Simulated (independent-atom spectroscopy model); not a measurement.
Line intensities are computed for a thin foil, without absorption or detector efficiency. Only a fixed set of main lines is modelled (Kα, Kβ; from Sc Lℓ, Lη, Lα, Lβ1-4,6,15, Lγ1-3; from Gd Mα and Mβ, which are rough), and Siegbahn partners within 80 eV are merged at their weighted mean. Lines under 0.5 % are left out. Conditions: 60 keV beam, spectrum up to 10 keV.

**Question.** Which composition gives this spectrum?

| energy (keV) | relative intensity |
| --- | --- |
| 0.525 | 100.0 |
| 0.957 | 4.0 |
| 0.984 | 1.7 |
| 1.098 | 76.8 |
| 1.125 | 34.9 |
| 1.193 | 4.3 |
| 2.010 | 22.9 |
| 2.136 | 1.0 |
| 9.243 | 50.6 |

In this model the signal per atom, relative to the largest, is 0.558 for the peak at 0.525, 1.00 for the peak at 1.098, 0.894 for the peak at 2.010.

A. Ga₂PO₇
B. Ga₂PO₁₄
C. Ga₃PO₇
D. Ga₂PO₆

**Answer.** C. Assignments: 0.525 O Kα1,2, 0.957 Ga Lℓ, 0.984 Ga Lη, 1.098 Ga Lα1,2, 1.125 Ga Lβ1, 1.193 Ga Lβ3,4, 2.010 P Kα1,2, 2.136 P Kβ1,3, 9.243 Ga Kα1,2. Intensity over signal per atom gives O 100.0/0.558 ≈ 180, Ga 76.8/1.00 ≈ 77, P 22.9/0.894 ≈ 26, in the ratio 7 : 3 : 1.
